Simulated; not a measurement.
Stiffness of compounds in space group I4/mmm

All numbers below come from DFT, PBEsol, all-electron LAPW, scalar-relativistic.

All compounds have space group I4/mmm with 3 atoms in the primitive cell. V0, B0 and B0′ come from third-order Birch–Murnaghan fits to pressures at five volumes, with shape and internal coordinates held; prototypes and MP cells needn't be known phases. No run is spin-polarised.

Where a row has no spin, whether a magnetic state lies lower isn't shown here.

Spin–orbit coupling is left out, though it moves levels of the heavy atoms by tenths of an eV or more.

Si2W: Si 4e (0.000 0.000 0.333), W 2a (0.000 0.000 0.000); shape as in a = 3.21 Å, b = 3.21 Å, c = 7.88 Å, α = 90.00°, β = 90.00°, γ = 90.00°; COD 1010283, reported, may be off; 18×18×18 mesh, smearing 0.03 eV; no spin
Hf2Cu: Hf 4e (0.000 0.000 0.340), Cu 2a (0.000 0.000 0.000); shape as in a = 3.17 Å, b = 3.17 Å, c = 11.13 Å, α = 90.00°, β = 90.00°, γ = 90.00°; COD 1524980, reported; 16×16×16 mesh, smearing 0.03 eV; no spin
Bi2Pd: Bi 4e (0.000 0.000 0.363), Pd 2a (0.000 0.000 0.000); shape as in a = 3.36 Å, b = 3.36 Å, c = 12.98 Å, α = 90.00°, β = 90.00°, γ = 90.00°; COD 9012857, reported; 15×15×15 mesh, smearing 0.08 eV; no spin
LaC2: La 2a (0.000 0.000 0.000), C 4e (0.000 0.000 0.403); shape as in a = 3.93 Å, b = 3.93 Å, c = 6.57 Å, α = 90.00°, β = 90.00°, γ = 90.00°; COD 4124622, reported; 15×15×15 mesh, smearing 0.05 eV; no spin

```csv
compound,V0 (Å³/atom),B0 (GPa),B0′
Si2W,13.34,235,4.4
Hf2Cu,?,130,3.9
Bi2Pd,24.12,?,4.9
LaC2,?,127,4.1
```

(1) What belongs in the row "Hf2Cu", column "V0 (Å³/atom)"?

(2) Fill in "B0 (GPa)" for the row "Bi2Pd".

(3) Give the missing entry: row "LaC2", column "V0 (Å³/atom)".

Answers

(1) 18.18.

(2) 90.

(3) 16.80.

Timing: 36 timed runs behind this (inputs of 3 atoms) needed 66 s to 7.9 min of wall time each (median 3.2 min), on one thread of various AMD EPYC, Arm Neoverse and Intel Xeon processors. Launch command: `dft run input.yaml --threads 1 --pin off --max-ram 4096MiB --backend cpu --events-out ev --progress --plain --runs-dir out`. The hosts were shared with other jobs. The program was a development build.
